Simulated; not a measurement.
# HgS (F-43m): further runs

One crystal, HgS, is run at these levels: PBE; tasks: single point.

All numbers are computed with an electronic-structure code; they aren't measurements. Logs are shortened: lines on timing, memory, paths and dates and some standing lists are left out, and cuts for length are marked.

## 1. The structure

It takes space group F-43m (No. 216, cubic). The conventional cell has a = 5.852 Å, b = 5.852 Å, c = 5.852 Å, α = 90.00°, β = 90.00°, γ = 90.00°. Hg (site symmetry -43m) has 4 S at 2.53 Å as nearest neighbours. S (site symmetry -43m) is surrounded by 4 Hg at 2.53 Å.

Measurements of this composition are mostly on another form, of space group No. 152.

## 2. Single point, PBE

input.yaml reads:

```yaml
crystal:
  lattice:
    - [0.0, 2.92585, 2.92585]
    - [2.92585, 0.0, 2.92585]
    - [2.92585, 2.92585, 0.0]
  atoms:
    - { symbol: Hg, position: [0.0, 0.0, 0.0] }
    - { symbol: S, position: [0.75, 0.75, 0.75] }
hamiltonian:
  xc: pbe
  pseudopotentials: { kind: paw }
kpoints:
  mp_grid: { grid: [8, 8, 8] }
scf:
  occupations: { method: gaussian, width: 0.014 }
output:
  forces: true
  stress: true
  eigenvalues: true
```

Potentials or basis: built-in PAW.

The run is started by

```console
dft run input.yaml --threads 2 --pin off --max-ram 5632MiB --backend cpu --events-out ev --progress --plain --runs-dir out
```

Output:

```text
Warning: RAYON_NUM_THREADS=2 ignored (pool sized by the plan → 2); use --threads N
Engine: dft, x86_64-unknown-linux-gnu
Pseudopotentials: kind: paw
Pseudopotential: Hg, paw, valence charge 20, recommended cutoff 420 eV (normal), Hg.paw
Pseudopotential: S, paw, valence charge 6, recommended cutoff 420 eV (normal), S.paw
Functional definition: PBE
  parameter kappa = 0.804
  parameter beta = 0.06672455060314922
  exchange = pbe_x(kappa = kappa, mu = beta*pi^2/3)
  correlation = pbe_c(beta = beta)
Crystal: 2 atoms, lattice volume = 50.094 Å³
Basis set: ecut = 420 eV, 941 PW (Γ), exchange–correlation on 60×60×60 points (8 copies of the dense FFT grid, shifted against one another)
Bands: 17, of which v1, the nominal top of the filled ones, is band 13 counted from 1 (12 counted from 0)
Symmetry: 24 space group operations
Space group: F-43m (ITA 216), of the structure as read, at distance tolerance 3.7e-5 Å
k-points: 29 of 512 (time reversal used)
Non-local potential: Hg, projectors of the file, l = 0: 3, l = 1: 2, l = 2: 2, l = 3: 1
Non-local potential: S, projectors of the file, l = 0: 2, l = 1: 2, l = 2: 2
PAW form: soft (Blöchl's): semilocal exchange-correlation on the pseudo side does not see the compensation charge
PAW one-centre angular grid: Hg, 590 points (default); XC on 64 Gauss nodes
PAW one-centre angular grid: S, 110 points (default); XC on 64 Gauss nodes
Initial density: superposition of atomic densities (neutral atoms: chi_scale 0, normalization atom), corrected by the library's trained network
Initial wavefunctions: pseudopotential atomic-orbital guess
Functional: x = pbe(κ = 0.804, μ = 0.2195149727645171), c = pbe(β = 0.06672455060314922)
SCF iter   1: F=—  HF=-14715.763972 eV  |F-HF|=—  |Δ(HF+E_count)|=         —  Δρ=9.69e-4  dr2=5.66e-4  ethr=1.77e-3  ⟨swp⟩=6.2  Hψ=2636  notcnv=0
preconditioner: auto → none  [insulator: Δε(μ)=0.794 eV  Ē_g=11.491 eV  σ=0.014 eV  W_gap=0.66  n_scr=14 (ndim 8)  ℏωp=22.3 eV  f_vac=0.120  D(μ)=0.43/eV (n_scr^D=0)  ε∞_Penn≈4.8]
SCF iter   2: F=—  HF=-14715.764401 eV  |F-HF|=—  |Δ(HF+E_count)|=   4.29e-4  Δρ=4.61e-4  dr2=8.06e-5  ethr=2.18e-6  ⟨swp⟩=2.7  Hψ=1277  notcnv=0
SCF iter   3: F=—  HF=-14715.764422 eV  |F-HF|=—  |Δ(HF+E_count)|=   2.11e-5  Δρ=1.94e-4  dr2=1.01e-5  ethr=3.10e-7  ⟨swp⟩=2.0  Hψ=724  notcnv=0
SCF iter   4: F=—  HF=-14715.764447 eV  |F-HF|=—  |Δ(HF+E_count)|=   2.54e-5  Δρ=6.27e-5  dr2=1.04e-6  ethr=3.90e-8  ⟨swp⟩=2.0  Hψ=719  notcnv=0
iter 5 did not close the SCF: its close was put off for the readings that it lacked (scf_convergence_deferred on its scf_iter line)
SCF iter   5: F=-14715.764451 eV  HF=-14715.764451 eV  |F-HF|=8.90e-8  |Δ(HF+E_count)|=   3.34e-6  Δρ=9.73e-6  dr2=2.53e-8  ethr=4.01e-9  ⟨swp⟩=2.0  Hψ=755  notcnv=0
SCF iter   6: F=-14715.764451 eV  HF=-14715.764451 eV  |F-HF|=3.17e-9  |Δ(HF+E_count)|=   1.02e-7  Δρ=2.99e-6  dr2=5.41e-9  ethr=9.72e-11  ⟨swp⟩=2.1  Hψ=1741  notcnv=0
SCF 1 converged in 6 iterations: F = -14715.764451 eV  dr2 = 5.41e-9
SCF converged after 6 iterations
Free energy (F): -14715.764451 eV
Harris-Foulkes:  -14715.764451 eV  (|F-HF|=3.17e-9)
Internal energy: -14715.764409 eV  (E = F + TS)
E sigma→0 (E₀):  -14715.764430 eV
Entropy (-TS):   -0.000042 eV (-0.021 meV/atom)
Fermi energy:    8.337887 eV
--- Per-component energies (eV) ---
  E_band       = -493.064632
  E_kinetic    = 709.959409
  E_local      = -3428.511019  (includes V_loc(G=0)·N_el)
  E_nonlocal   = 101.514459
  E_hartree    = 1458.978603
  E_xc         = -317.124073
  E_vxc        = -349.228000  (∫ρ·V_xc dr)
  E_paw        = -10544.245622  (= ΣΔE_a)
  E_vpaw       = -444.759590  (= ΣTr[D̂ρ^β])
  E_aug_tail   = 0.000954  (compensation charges beyond the density's cutoff)
  E_ewald      = -2696.337119
  E_smearing   = -0.000042  (= −TS)
  E_closure    = 0.000000  (closes the sum)
  Σ components = -14715.764451   (vs F -14715.764451, Δ=0.00e0)
--- Forces (eV/Å), atoms counted from 1 ---
  atom   1  Hg    -0.00000000    -0.00000000     0.00000000
  atom   2  S      0.00000000    -0.00000000    -0.00000000
  max |Σ_I F_I| component: 2.59e-16 eV/Å
--- Stress (GPa, compression-positive) ---
        4.253831       0.000000      -0.000000
        0.000000       4.253831       0.000000
       -0.000000       0.000000       4.253831
  P = ⅓ Tr σ = 4.2538 GPa (42.538 kbar)
--- Band table (eV; the first three rows and the last of 29) ---
  k-point 0: bands = ["-105.8785", "-54.3547", "-54.3547", "-54.3547", "-4.9507", "1.2318", "1.2318", "1.2318", "2.1460", "2.1460", "7.8897", "8.3336", "8.3336", "8.3336", "14.3338", "14.3338", "14.3338"]
  k-point 1: bands = ["-105.8785", "-54.3548", "-54.3547", "-54.3547", "-4.8744", "1.2585", "1.2689", "1.2689", "2.1433", "2.1433", "6.8390", "8.1817", "8.1817", "9.1318", "13.9472", "14.5395", "14.5395"]
  k-point 2: bands = ["-105.8785", "-54.3551", "-54.3547", "-54.3547", "-4.6853", "1.3511", "1.3511", "1.4097", "2.1523", "2.1523", "5.3902", "7.8314", "7.8314", "9.7449", "13.9199", "14.9137", "14.9137"]
  k-point 28: bands = ["-105.8785", "-54.3553", "-54.3552", "-54.3550", "-4.2260", "1.5722", "1.7222", "2.0179", "2.0850", "2.9250", "3.1800", "5.5090", "6.0081", "12.1604", "13.6343", "15.0872", "16.2057"]
```

Wall time 1.9 s (2 threads of Intel Xeon at 2.50GHz (Skylake/Cascade Lake), shared host); peak memory 0.34 GiB.

Results:

```
Free energy            : -14715.7645 eV
Pressure               : 4.3 GPa
Band gap on the k mesh : none (metal or under the smearing width)
```

## 3. Single point, PBE

Edit input.yaml of step 2 so:

```diff
@@ -14,3 +14,3 @@
 scf:
-  occupations: { method: gaussian, width: 0.014 }
+  occupations: { method: gaussian, width: 0.015 }
 output:
@@ -19 +19,5 @@
   eigenvalues: true
+  write_density: true
+  write_potential: true
+  elf: true
+  volumetric_format: npy
```

Potentials or basis: built-in PAW.

The run is started by

```console
dft run input.yaml --threads 2 --pin off --max-ram 5632MiB --backend cpu --events-out ev --progress --plain --runs-dir out
```

Run time: 2.5 s. Hardware: 2 threads of Intel Xeon at 2.50GHz (Skylake/Cascade Lake), shared host; peak memory 0.35 GiB.

It converged, with:

| Item | Value |
| --- | --- |
| Free energy | -14715.7645 eV |
| Pressure | 4.3 GPa |
| Band gap on the k mesh | none (metal or under the smearing width) |

Levels at points of the mesh, in eV from the Fermi level:
```tsv
k point	band 11	band 12	band 13	band 14	band 15	band 16
(0.00, 0.00, 0.00)	-0.45	0.00	0.00	0.00	6.00	6.00
(0.00, 0.00, -0.50)	-5.52	-0.98	-0.98	1.60	6.74	6.74
(0.00, -0.50, -0.50)	-4.86	-2.34	-2.34	3.23	3.43	8.50
```

The run has no spin-orbit coupling, so splittings on Hg are missing.

## 4. Single point, PBE

Edit input.yaml of step 3 so:

```diff
@@ -14,3 +14,3 @@
 scf:
-  occupations: { method: gaussian, width: 0.015 }
+  occupations: { method: gaussian, width: 0.016 }
 output:
```

The run is started by

```console
dft run input.yaml --threads 2 --pin off --max-ram 5632MiB --backend cpu --events-out ev --progress --plain --runs-dir out
```

Run time: 2.4 s. Hardware: 2 threads of Intel Xeon at 2.50GHz (Skylake/Cascade Lake), shared host; peak memory 0.35 GiB.

The run converged. Its results:

* Free energy: -14715.7645 eV
* Pressure: 4.3 GPa
* Band gap on the k mesh: none (metal or under the smearing width)

Levels at points of the mesh, in eV from the Fermi level:
```
             k point  band 9  band 10  band 11  band 12  band 13  band 14  band 15  band 16  band 17
  (0.00, 0.00, 0.00)   -6.19    -6.19    -0.45     0.00     0.00     0.00     6.00     6.00     6.00
 (0.00, 0.00, -0.50)   -6.12    -5.78    -5.52    -0.98    -0.98     1.60     6.74     6.74     6.92
(0.00, -0.50, -0.50)   -6.03    -5.76    -4.86    -2.34    -2.34     3.23     3.43     8.50    10.24
```

The run has no spin-orbit coupling, so splittings on Hg are missing.

## 5. Overview

```tsv
smearing	gap on the mesh (eV)	pressure (GPa)
gaussian 0.014 eV	none	4.3
gaussian 0.015 eV	none	4.3
gaussian 0.016 eV	none	4.3
```

Alike in all rows: task single point; level PBE; potentials or basis built-in PAW; no spin polarisation; cell as given; k mesh 8 × 8 × 8; cutoff (eV) 420.

Every run on the cell as given and a fine mesh finds a metal.

Absolute energies hang on the potentials; compare differences alone.
